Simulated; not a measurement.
# LiPd: the change of energy less free atoms and pressure with volume scale

Periodic Kohn-Sham DFT of a crystal at fixed atoms, scaled to volume_scale times the given cell; pressure positive in compression, energy less spherical unpolarised free atoms, largest_vzz the field gradient of largest size among the nuclei. The results are calculated, by an electronic-structure code.

The cell before it is scaled or strained (space group P-6m2, No. 187):
```
CELL_PARAMETERS angstrom
2.76700 0.00000 0.00000
-1.38350 2.39630 0.00000
0.00000 0.00000 4.14900
ATOMIC_POSITIONS crystal
Li 0.66667 0.33333 0.00000
Pd 0.00000 0.00000 0.50000
```

Settings of every row: method all-electron LAPW; functional PBE; relativity scalar; k mesh 14x14x8; filling fermi-dirac; smearing width 0.05 eV; basis error target 0.25 meV/atom; nucleus gaussian.

Atom start moment: 0 on all atoms.

| row | volume scale | V (Å³/atom) | energy less free atoms (eV/atom) | pressure (GPa) |
| --- | --- | --- | --- | --- |
| 1 | 0.96 | 13.205 | -3.2361 | 6.509 |
| 2 | 0.98 | 13.48 | -3.2453 | 4.292 |
| 3 | 1 | 13.755 | ? | ? |
| 4 | 1.02 | 14.03 | -3.2534 | 0.556 |
| 5 | 1.04 | 14.305 | -3.253 | -1.013 |

Question: what energy less free atoms and pressure should row 3 give?

Worked fit of energy less free atoms. Take u = (V_r/V)^(2/3) − 1 with V_r = 13.755 Å³ an atom, which is twice the finite (Eulerian) strain; such expansions in the strain, on which the Birch-Murnaghan equation of state is built, carry the rest volume and the bulk modulus. The shown rows have u = 0.02758, 0.01355, -0.01311, -0.0258. Least squares give energy less free atoms = −3.25094 + 0.3011 × u + 8.59 × u² eV/atom; a straight line predicts inner rows, each left out in turn, worse (root mean square 0.0035 against 3.4e-05 eV/atom). All shown rows lie on it to the printed digit. Its lowest point lies at u = -0.0175, or V = 14.12 Å³ an atom, and the curvature there gives the bulk modulus at fixed shape and fractions, B = (4/9)(1 + u)² E″(u)/V = 83.6 GPa. Letting shape and atoms relax would as a rule lower it, by much in layered, chain or molecular crystals. The withheld row has u = 0, so the fit gives −3.25094 + 0.3011 × (0) + 8.59 × (0)² = -3.2509 eV/atom.

The calculation gave -3.2509 eV/atom. The fit meets it to the printed digit.

Worked fit of pressure. Take u = (V_r/V)^(2/3) − 1 with V_r = 13.755 Å³ an atom, which is twice the finite (Eulerian) strain; such expansions in the strain, on which the Birch-Murnaghan equation of state is built, carry the rest volume and the bulk modulus. The shown rows have u = 0.02758, 0.01355, -0.01311, -0.0258. Least squares give pressure = 2.3167 + 140.108 × u + 430.1 × u² GPa; a straight line predicts inner rows, each left out in turn, worse (root mean square 0.18 against 0.0054 GPa). The rows lie off it by 0.001, -0.002, 0.002, -0.001. The pressure vanishes at u = -0.0175, or V = 14.12 Å³ an atom, and there the bulk modulus at fixed shape and fractions is B = −V dP/dV = (2/3)(1 + u) dP/du = 81.9 GPa. Letting shape and atoms relax would as a rule lower it, by much in layered, chain or molecular crystals. The withheld row has u = 0, so the fit gives 2.3167 + 140.108 × (0) + 430.1 × (0)² = 2.317 GPa.

The calculation gave 2.316 GPa. The fit lies 0.001 GPa (0.013 % of the column's range) above it, one unit of the last digit.

Time and hardware: 5 timed runs behind this (inputs of 2 atoms) needed 64 to 89 s of wall time each (median 66 s), on one thread of Arm Neoverse N1. Launch command: `dft run input.yaml --threads 1 --pin off --max-ram 2048MiB --backend cpu --events-out ev --progress --plain --runs-dir out`. The hosts were shared, and the program was a development build.
